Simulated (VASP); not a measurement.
# NbH2 (Fm-3m) in VASP: further runs

The runs below take NbH2 through single point, with PBE.

Program: VASP 6.6.1. These are calculated values, not measurements. Logs are shortened: lines on timing, memory, paths and dates and some standing lists are left out, and cuts for length are marked.

## Step 1: The structure

Symmetry: Fm-3m, No. 225, cubic system. The conventional cell has a = 4.563 Å, b = 4.563 Å, c = 4.563 Å, α = 90.00°, β = 90.00°, γ = 90.00°. Around Nb (site symmetry m-3m) lie 8 H at 1.98 Å. H (site symmetry -43m) is surrounded by 4 Nb at 1.98 Å.

## Step 2: Single point, PBE

Contents of INCAR:

```
SYSTEM = NbH2
PREC     = Accurate       ! precision mode
ENCUT    = 450            ! plane-wave cutoff, eV
EDIFF    = 1E-6           ! SCF threshold, eV
ISMEAR   = 1              ! smearing method
SIGMA    = 0.05           ! smearing width, eV
LREAL    = .FALSE.        ! projectors in reciprocal space
LASPH    = .TRUE.         ! aspherical terms in the spheres
NELM     = 100            ! most SCF steps
ALGO     = Normal         ! electronic algorithm
ISIF     = 2              ! what is computed and relaxed
LWAVE    = .FALSE.        ! write WAVECAR
LCHARG   = .FALSE.        ! write CHGCAR
GGA      = PE             ! functional
ADDGRID  = .FALSE.
```

Contents of KPOINTS:

```
Automatic mesh
0
G
  13 13 13
  0 0 0
```

Contents of POSCAR:

```
NbH2
1.0
    0.0000000000      2.2815000000      2.2815000000
    2.2815000000      0.0000000000      2.2815000000
    2.2815000000      2.2815000000      0.0000000000
Nb H
1 2
Direct
    0.0000000000      0.0000000000      0.0000000000
    0.7500000000      0.7500000000      0.7500000000
    0.2500000000      0.2500000000      0.2500000000
```

Potentials or basis: VASP PAW PBE potentials, release 64 (Nb_sv, H).

Launch:

```sh
> cat potpaw_PBE.64/Nb_sv/POTCAR potpaw_PBE.64/H/POTCAR > POTCAR
> mpirun -np 1 vasp_std > vasp.out
```

OUTCAR:

```text
SYSTEM = NbH2
   PREC = Accurate
   ENCUT = 450
   EDIFF = 1E-6
   ISMEAR = 1
   LREAL = .FALSE.
   LASPH = .TRUE.
   NELM = 100
   ISIF = 2
   GGA = PE

 Found     84 irreducible k-points:

 Following reciprocal coordinates:
            Coordinates               Weight
  0.000000  0.000000  0.000000      1.000000
  0.076923  0.000000  0.000000      8.000000
  0.153846  0.000000  0.000000      8.000000
  0.230769  0.000000  0.000000      8.000000
  0.307692  0.000000  0.000000      8.000000
  0.384615  0.000000  0.000000      8.000000
   k-points           NKPTS =     84   k-points in BZ     NKDIM =     84   number of bands    NBANDS=     11
   number of dos      NEDOS =    301   number of ions     NIONS =      3
   total plane-waves  NPLWV =  13824
   dimension x,y,z NGX =    24 NGY =   24 NGZ =   24
   dimension x,y,z NGXF=    48 NGYF=   48 NGZF=   48
   ions per type =               1   2
   NGX,Y,Z   is equivalent  to a cutoff of  12.37, 12.37, 12.37 a.u.
   NGXF,Y,Z  is equivalent  to a cutoff of  24.73, 24.73, 24.73 a.u.
 SYSTEM =  NbH2
   PREC   = accura    normal or accurate (medium, high low for compatibility)
   ISTART =      0    job   : 0-new  1-cont  2-samecut
   ICHARG =      2    charge: 1-file 2-atom 10-const
   ISPIN  =      1    spin polarized calculation?
   LNONCOLLINEAR =      F non collinear calculations
   LSORBIT =      F    spin-orbit coupling
   LASPH  =      T    aspherical Exc in radial PAW
   ENCUT  =  450.0 eV  33.07 Ry    5.75 a.u.   5.58  5.58  5.58*2*pi/ulx,y,z
   NELM   =    100;   NELMIN=  2; NELMDL= -5     # of ELM steps
   EDIFF  = 0.1E-05   stopping-criterion for ELM
   LREAL  =      F    real-space projection
[... 7 lines left out ...]
   TEBEG  =    0.0;   TEEND  =   0.0 temperature during run
   PSTRESS=    0.0 pullay stress
   NELECT =      15.0000    total number of electrons
   NUPDOWN=      -1.0000    fix difference up-down
   EMIN   =  10.00;   EMAX   =-10.00  energy-range for DOS
   EFERMI =   0.00;   METHOD = LEGACY
   ISMEAR =     1;   SIGMA  =   0.05  broadening in eV -4-tet -1-fermi 0-gaus
   EFERMI_NEDOS =   21; number of points for ismear=-14 and -15
   IALGO  =     38    algorithm
   IMIX   =      4    mixing-type and parameters
     AMIX     =   0.40;   BMIX     =  1.00
     AMIX_MAG =   1.60;   BMIX_MAG =  1.00
  volume/ion in A,a.u.               =       7.92        53.43
  Fermi-wavevector in a.u.,A,eV,Ry     =   1.404564  2.654241 26.841563  1.972799
  Thomas-Fermi vector in A             =   2.527113
   LORBIT       =      0    0 simple, 1 ext, 2 COOP (PROOUT), +10 PAW based schemes
   GGA     = PE    functional components
   LHFCALC =     F    Hartree Fock is set to
   AEXX    =    0.0000 exact exchange contribution
   IVDW    =     0    specifies the selected vdW correction
   LEPSILON=     F    determine dielectric tensor
   LRPA    =     F    only Hartree local field effects (RPA)
 non-spin polarized calculation
 Methfessel and Paxton  Order N= 1 SIGMA  =   0.05
  energy-cutoff  :      450.00
  volume of cell :       23.75
 maximum number of plane-waves:       533
   NGX = 11   NGY = 11   NGZ = 11

 number of electron      15.0000000 magnetization

 Free energy of the ion-electron system (eV)
  ---------------------------------------------------
  ext. energy  EPLUGINS =         0.00000000
  ---------------------------------------------------
  free energy    TOTEN  =       -17.71858140 eV

  energy without entropy =      -17.71805527  energy(sigma->0) =      -17.71840602

 E-fermi :   9.9590     XC(G=0): -12.0207

 val. band max:        9.9541341622   @ k =   0.2308   0.1538   0.0000
 cond. band min:       9.9595133059   @ k =  -0.1538   0.2308   0.0769
 fundamental gap:      0.0053791437
 Fermi energy:         9.9590167423

 k-point     1 :       0.0000    0.0000    0.0000
  band No.  band energies     occupation
      1     -45.4674      2.00000
      2     -21.2381      2.00000
      3     -21.2381      2.00000
      4     -21.2381      2.00000
      5      -0.7340      2.00000
      6       8.6285      2.00000
      7       8.6285      2.00000
      8       8.6285      2.00000
      9       8.7358      2.00000
     10      11.2240      0.00000
     11      11.2240      0.00000

 k-point     2 :       0.0769    0.0000    0.0000
  band No.  band energies     occupation
      1     -45.4626      2.00000
      2     -21.2790      2.00000
      3     -21.2431      2.00000
      4     -21.2431      2.00000
      5      -0.5730      2.00000
      6       7.1931      2.00000
      7       8.7104      2.00000
      8       8.7104      2.00000
      9      10.3679     -0.00000
     10      11.1563      0.00000
     11      11.1563      0.00000

 k-point     3 :       0.1538    0.0000    0.0000
  band No.  band energies     occupation
      1     -45.4493      2.00000
      2     -21.3910      2.00000
      3     -21.2568      2.00000
      4     -21.2568      2.00000
      5      -0.1224      2.00000
      6       5.9697      2.00000
      7       8.9051      2.00000
      8       8.9051      2.00000
      9      11.0398      0.00000
     10      11.0398      0.00000
     11      12.1433      0.00000

 k-point     4 :       0.2308    0.0000    0.0000
  band No.  band energies     occupation
      1     -45.4305      2.00000
      2     -21.5455      2.00000
      3     -21.2760      2.00000
      4     -21.2760      2.00000
      5       0.5116      2.00000
      6       5.0805      2.00000
      7       9.0511      2.00000
      8       9.0511      2.00000
      9      11.1036      0.00000
     10      11.1036      0.00000
     11      13.7706      0.00000

 k-point     5 :       0.3077    0.0000    0.0000
  band No.  band energies     occupation
      1     -45.4103      2.00000
      2     -21.7054      2.00000
      3     -21.2963      2.00000
      4     -21.2963      2.00000
      5       1.1220      2.00000
      6       4.6341      2.00000
      7       9.0130      2.00000
      8       9.0130      2.00000
      9      11.5080      0.00000
     10      11.5080      0.00000
     11      14.7716      0.00000

 k-point     6 :       0.3846    0.0000    0.0000
  band No.  band energies     occupation
      1     -45.3936      2.00000
      2     -21.8351      2.00000
      3     -21.3130      2.00000
      4     -21.3130      2.00000
      5       1.4696      2.00000
      6       4.6813      2.00000
      7       8.8811      2.00000
      8       8.8811      2.00000
      9      12.0916      0.00000
     10      12.0916      0.00000
     11      15.0066      0.00000

 [... further k-points ...]

------------------------ aborting loop because EDIFF is reached ----------------------------------------

  FORCE on cell =-STRESS in cart. coord.  units (eV):
  Direction    XX          YY          ZZ          XY          YZ          ZX
  --------------------------------------------------------------------------------------
  -------------------------------------------------------------------------------------
  Total       -0.1697223     -0.1697223     -0.1697223      0.0000000      0.0000000      0.0000000
  in kB      -11.4487477    -11.4487477    -11.4487477      0.0000000      0.0000000      0.0000000
  external PRESSURE =     -11.4487477 kB  Pullay stress =       0.0000000 kB

 VOLUME and BASIS-vectors are now :
 -----------------------------------------------------------------------------
  energy-cutoff  :      450.00
  volume of cell :       23.75
      direct lattice vectors                 reciprocal lattice vectors
     0.000000000  2.281500000  2.281500000    -0.219154065  0.219154065  0.219154065
     2.281500000  0.000000000  2.281500000     0.219154065 -0.219154065  0.219154065
     2.281500000  2.281500000  0.000000000     0.219154065  0.219154065 -0.219154065

 POSITION                                       TOTAL-FORCE (eV/Angst)
 -----------------------------------------------------------------------------------
      0.00000      0.00000      0.00000         0.000000     -0.000000      0.000000
      3.42225      3.42225      3.42225        -0.000000     -0.000000     -0.000000
      1.14075      1.14075      1.14075         0.000000      0.000000      0.000000
 -----------------------------------------------------------------------------------
    total drift:                               -0.000000      0.000000      0.000000

  FREE ENERGIE OF THE ION-ELECTRON SYSTEM (eV)
  ---------------------------------------------------
  free  energy   TOTEN  =       -17.7185814024 eV

  energy  without entropy=      -17.7180552675  energy(sigma->0) =      -17.71840602
```

Run time: 14 s. Hardware: 1 thread of Intel Xeon Platinum 8259CL at 2.50GHz (Skylake/Cascade Lake), shared host; peak memory 0.15 GiB.

These settings aren't checked as converged: the numbers below hold their error.

What came out:

| Quantity | Value |
| --- | --- |
| Free energy | -17.7186 eV |
| Pressure | -1.1 GPa |
| Band gap on the k mesh | none (metal or under the smearing width) |

## Step 3: Single point, PBE

INCAR is that of step 2.

KPOINTS is that of step 2.

Contents of POSCAR:

```
NbH2
1.0
    0.0000000000      2.2815000000      2.2815000000
    2.2815000000      0.0000000000      2.2815000000
    2.2815000000      2.2815000000      0.0000000000
Nb H
1 2
Direct
    0.0024570000     -0.0038000000      0.0209360000
    0.7672060000      0.7617910000      0.7088750000
    0.2412590000      0.2701910000      0.2390720000
```

Potentials or basis: VASP PAW PBE potentials, release 64 (Nb_sv, H).

Launch:

```sh
> cat potpaw_PBE.64/Nb_sv/POTCAR potpaw_PBE.64/H/POTCAR > POTCAR
> mpirun -np 1 vasp_std > vasp.out
```

OUTCAR:

```text
SYSTEM = NbH2
   PREC = Accurate
   ENCUT = 450
   EDIFF = 1E-6
   ISMEAR = 1
   LREAL = .FALSE.
   LASPH = .TRUE.
   NELM = 100
   ISIF = 2
   GGA = PE

 Found   1099 irreducible k-points:

 Following reciprocal coordinates:
            Coordinates               Weight
  0.000000  0.000000  0.000000      1.000000
  0.076923  0.000000  0.000000      2.000000
  0.000000  0.076923  0.000000      2.000000
  0.000000  0.000000  0.076923      2.000000
  0.076923  0.076923  0.076923      2.000000
  0.153846  0.000000  0.000000      2.000000
   k-points           NKPTS =   1099   k-points in BZ     NKDIM =   1099   number of bands    NBANDS=     11
   number of dos      NEDOS =    301   number of ions     NIONS =      3
   total plane-waves  NPLWV =  13824
   dimension x,y,z NGX =    24 NGY =   24 NGZ =   24
   dimension x,y,z NGXF=    48 NGYF=   48 NGZF=   48
   ions per type =               1   2
   NGX,Y,Z   is equivalent  to a cutoff of  12.37, 12.37, 12.37 a.u.
   NGXF,Y,Z  is equivalent  to a cutoff of  24.73, 24.73, 24.73 a.u.
 SYSTEM =  NbH2
   PREC   = accura    normal or accurate (medium, high low for compatibility)
   ISTART =      0    job   : 0-new  1-cont  2-samecut
   ICHARG =      2    charge: 1-file 2-atom 10-const
   ISPIN  =      1    spin polarized calculation?
   LNONCOLLINEAR =      F non collinear calculations
   LSORBIT =      F    spin-orbit coupling
   LASPH  =      T    aspherical Exc in radial PAW
   ENCUT  =  450.0 eV  33.07 Ry    5.75 a.u.   5.58  5.58  5.58*2*pi/ulx,y,z
   NELM   =    100;   NELMIN=  2; NELMDL= -5     # of ELM steps
   EDIFF  = 0.1E-05   stopping-criterion for ELM
   LREAL  =      F    real-space projection
   EDIFFG = 0.1E-04   stopping-criterion for IOM
   NSW    =      0    number of steps for IOM
   IBRION =     -1    ionic relax: 0-MD 1-quasi-New 2-CG
   NFREE  =      0    steps in history (QN), initial steepest desc. (CG)
   ISIF   =      2    stress and relaxation
   ISYM   =      2    0-nonsym 1-usesym 2-fastsym
   POTIM  = 0.5000    time-step for ionic-motion
   TEBEG  =    0.0;   TEEND  =   0.0 temperature during run
   PSTRESS=    0.0 pullay stress
   NELECT =      15.0000    total number of electrons
   NUPDOWN=      -1.0000    fix difference up-down
   EMIN   =  10.00;   EMAX   =-10.00  energy-range for DOS
   EFERMI =   0.00;   METHOD = LEGACY
   ISMEAR =     1;   SIGMA  =   0.05  broadening in eV -4-tet -1-fermi 0-gaus
   EFERMI_NEDOS =   21; number of points for ismear=-14 and -15
[... 19 lines left out ...]
   NGX = 11   NGY = 11   NGZ = 11

 number of electron      15.0000000 magnetization

 Free energy of the ion-electron system (eV)
  ---------------------------------------------------
  ext. energy  EPLUGINS =         0.00000000
  ---------------------------------------------------
  free energy    TOTEN  =       -17.62067567 eV

  energy without entropy =      -17.62053332  energy(sigma->0) =      -17.62062822

 E-fermi :   9.9315     XC(G=0): -12.0144

 val. band max:        9.9304854558   @ k =   0.4615  -0.3077  -0.3077
 cond. band min:       9.9318872685   @ k =  -0.1538   0.0769  -0.1538
 fundamental gap:      0.0014018127
 Fermi energy:         9.9315042486

 k-point     1 :       0.0000    0.0000    0.0000
  band No.  band energies     occupation
      1     -45.4702      2.00000
      2     -21.2555      2.00000
      3     -21.2424      2.00000
      4     -21.2362      2.00000
      5      -0.7230      2.00000
      6       7.5554      2.00000
      7       8.6298      2.00000
      8       8.6537      2.00000
      9       9.8715      2.07074
     10      11.2043      0.00000
     11      11.2104      0.00000
[... 57 lines left out ...]
 k-point     6 :       0.1538    0.0000    0.0000
  band No.  band energies     occupation
      1     -45.4522      2.00000
      2     -21.3893      2.00000
      3     -21.2725      2.00000
      4     -21.2607      2.00000
      5      -0.1341      2.00000
      6       5.9247      2.00000
      7       8.7785      2.00000
      8       8.8958      2.00000
      9      11.0144      0.00000
     10      11.0394      0.00000
     11      12.3600      0.00000

 [... further k-points ...]

------------------------ aborting loop because EDIFF is reached ----------------------------------------

  FORCE on cell =-STRESS in cart. coord.  units (eV):
  Direction    XX          YY          ZZ          XY          YZ          ZX
  --------------------------------------------------------------------------------------
  -------------------------------------------------------------------------------------
  Total        0.0631358     -0.0087770      0.1030609      0.3623013     -0.5427819     -0.1792841
  in kB        4.2588762     -0.5920609      6.9520563     24.4393155    -36.6137782    -12.0937457
  external PRESSURE =       3.5396239 kB  Pullay stress =       0.0000000 kB

 VOLUME and BASIS-vectors are now :
 -----------------------------------------------------------------------------
  energy-cutoff  :      450.00
  volume of cell :       23.75
      direct lattice vectors                 reciprocal lattice vectors
     0.000000000  2.281500000  2.281500000    -0.219154065  0.219154065  0.219154065
     2.281500000  0.000000000  2.281500000     0.219154065 -0.219154065  0.219154065
     2.281500000  2.281500000  0.000000000     0.219154065  0.219154065 -0.219154065

 POSITION                                       TOTAL-FORCE (eV/Angst)
 -----------------------------------------------------------------------------------
      2.32060      0.05337      2.27844        -0.637643     -1.015906      0.618384
      3.35532      3.36768      3.48841         0.669541      0.626632     -0.551208
      1.16188      1.09588      1.16687        -0.031898      0.389274     -0.067176
 -----------------------------------------------------------------------------------
    total drift:                                0.000012     -0.000035      0.000024

  FREE ENERGIE OF THE ION-ELECTRON SYSTEM (eV)
  ---------------------------------------------------
  free  energy   TOTEN  =       -17.6206756717 eV

  energy  without entropy=      -17.6205333165  energy(sigma->0) =      -17.62062822
```

OSZICAR:

```text
N       E                     dE             d eps       ncg     rms          rms(c)
DAV:   1     0.108420094261E+03    0.10842E+03   -0.75987E+03 24258   0.120E+03
DAV:   2    -0.133331408836E+02   -0.12175E+03   -0.11696E+03 26965   0.424E+02
DAV:   3    -0.187593883981E+02   -0.54262E+01   -0.51079E+01 38054   0.732E+01
DAV:   4    -0.190364052548E+02   -0.27702E+00   -0.27271E+00 34361   0.152E+01
DAV:   5    -0.190471951811E+02   -0.10790E-01   -0.10777E-01 39487   0.256E+00    0.947E+00
DAV:   6    -0.177742065803E+02    0.12730E+01   -0.24680E+00 39031   0.173E+01    0.295E+00
DAV:   7    -0.176234895921E+02    0.15072E+00   -0.54276E-01 39122   0.711E+00    0.829E-01
DAV:   8    -0.176206414091E+02    0.28482E-02   -0.31012E-02 35196   0.244E+00    0.261E-01
DAV:   9    -0.176207047420E+02   -0.63333E-04   -0.32362E-03 42620   0.614E-01    0.787E-02
DAV:  10    -0.176206783968E+02    0.26345E-04   -0.24124E-04 29932   0.177E-01    0.176E-02
DAV:  11    -0.176206769876E+02    0.14092E-05   -0.15032E-05 39504   0.418E-02    0.420E-03
DAV:  12    -0.176206756878E+02    0.12997E-05   -0.37149E-06 34766   0.254E-02    0.250E-03
DAV:  13    -0.176206756717E+02    0.16188E-07   -0.10153E-07 18959   0.382E-03
   1 F= -.17620676E+02 E0= -.17620628E+02  d E =-.142355E-03
```

stdout:

```text
POSCAR found type information on POSCAR NbH
 POSCAR found :  2 types and       3 ions
 scaLAPACK will be used
 LDA part: xc-table for (Slater+PW92), standard interpolation
 POSCAR, INCAR and KPOINTS ok, starting setup
 FFT: planning ... GRIDC
 FFT: planning ... GRID_SOFT
 FFT: planning ... GRID
 WAVECAR not read
 entering main loop
```

Wall time 2.4 min (1 thread of Intel Xeon Platinum 8259CL at 2.50GHz (Skylake/Cascade Lake), shared host); peak memory 0.37 GiB.

These settings aren't checked as converged: the numbers below hold their error.

Results:

* Free energy: -17.6207 eV
* Pressure: 0.4 GPa
* Largest force: 1.349 eV/Å
* Band gap on the k mesh: none (metal or under the smearing width)

## Step 4: Single point, PBE

INCAR, as its differences from that of step 3:

```diff
@@ -5,3 +5,3 @@
 ISMEAR   = 1              ! smearing method
-SIGMA    = 0.05           ! smearing width, eV
+SIGMA    = 0.02           ! smearing width, eV
 LREAL    = .FALSE.        ! projectors in reciprocal space
```

KPOINTS is that of step 3.

Contents of POSCAR:

```
NbH2
1.0
    0.0000000000      2.2815000000      2.2815000000
    2.2815000000      0.0000000000      2.2815000000
    2.2815000000      2.2815000000      0.0000000000
Nb H
1 2
Direct
    0.0000000000      0.0000000000      0.0000000000
    0.7500000000      0.7500000000      0.7500000000
    0.2500000000      0.2500000000      0.2500000000
```

Launch:

```sh
> cat potpaw_PBE.64/Nb_sv/POTCAR potpaw_PBE.64/H/POTCAR > POTCAR
> mpirun -np 1 vasp_std > vasp.out
```

Wall time 13 s (1 thread of Intel Xeon Platinum 8259CL at 2.50GHz (Skylake/Cascade Lake), shared host); peak memory 0.15 GiB.

The run converged, but some of its settings lie outside the range that counts as converged, so its numbers aren't taken as properties of the crystal.

What came out:

```yaml
Free_energy: -17.7183 eV
Pressure: -1.2 GPa
Band_gap_on_the_k_mesh: none (metal or under the smearing width)
```

## Step 5: Single point, PBE

INCAR is that of step 4.

KPOINTS is that of step 4.

Contents of POSCAR:

```
NbH2
1.0
    0.0000000000      2.2815000000      2.2815000000
    2.2815000000      0.0000000000      2.2815000000
    2.2815000000      2.2815000000      0.0000000000
Nb H
1 2
Direct
    0.0024570000     -0.0038000000      0.0209360000
    0.7672060000      0.7617910000      0.7088750000
    0.2412590000      0.2701910000      0.2390720000
```

Launch:

```sh
> cat potpaw_PBE.64/Nb_sv/POTCAR potpaw_PBE.64/H/POTCAR > POTCAR
> mpirun -np 1 vasp_std > vasp.out
```

Wall time 2.4 min (1 thread of Intel Xeon Platinum 8259CL at 2.50GHz (Skylake/Cascade Lake), shared host); peak memory 0.36 GiB.

These settings aren't checked as converged: the numbers below hold their error.

What came out:

```
Free energy            : -17.6206 eV
Pressure               : 0.4 GPa
Largest force          : 1.349 eV/Å
Band gap on the k mesh : none (metal or under the smearing width)
```
